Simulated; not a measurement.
## SrZn2As2: do energies and stresses tell the same story?

Computed with DFT r2SCAN, scalar-relativistic, plane waves, PAW.

Settings: cutoff 500 eV, Γ-centred mesh 6×6×4 on the computed 5-atom cell, Gaussian smearing of 0.02 eV; no spin polarisation.

Relaxed cell: P-3m1, a = 4.215 Å, b = 4.215 Å, c = 7.269 Å, α = 90.00°, β = 90.00°, γ = 120.00°, 5 atoms in the primitive cell. Whether it is the stable form of this composition wasn't checked.

Energies at zero smearing and pressures from the stress tensor, at volumes with shape and atoms relaxed:
```csv
V (Å³/atom),E − E(first) (meV/atom),P (GPa)
19.680,0.00,10.38
20.351,-36.48,7.13
21.022,-60.38,4.36
21.693,-73.60,2.01
22.364,-77.70,0.00
23.035,-74.05,-1.70
23.706,-63.79,-3.16
24.600,-41.52,-4.76
```

Question: Check P = −dE/dV between neighbouring volumes, and get the bulk modulus from the pressures alone.

Answer: With 1 eV/Å³ = 160.2 GPa:
| middle V (Å³/atom) | −ΔE/ΔV (GPa) | mean P (GPa) |
| --- | --- | --- |
| 20.015 | 8.711 | 8.756 |
| 20.686 | 5.709 | 5.746 |
| 21.357 | 3.155 | 3.186 |
| 22.028 | 0.979 | 1.006 |
| 22.699 | -0.872 | -0.850 |
| 23.370 | -2.449 | -2.430 |
| 24.153 | -3.988 | -3.960 |

The two differ by 0.04 GPa at most. The mean of two end pressures misses the average over a step by about ΔV² P″/12, up to 0.04 GPa here; with that taken off 0.00 GPa remains. Around V = 22.364 Å³/atom, the two neighbours give B = −V ΔP/ΔV = 22.364 × 3.71 / 1.342 = 61.9 GPa, against B0 = 61.5 GPa from the Birch–Murnaghan fit of the energies.

Cost: 9 runs of about 3.4 core-minutes in all, on AMD EPYC 9R45 (Zen 5) (shared hosts).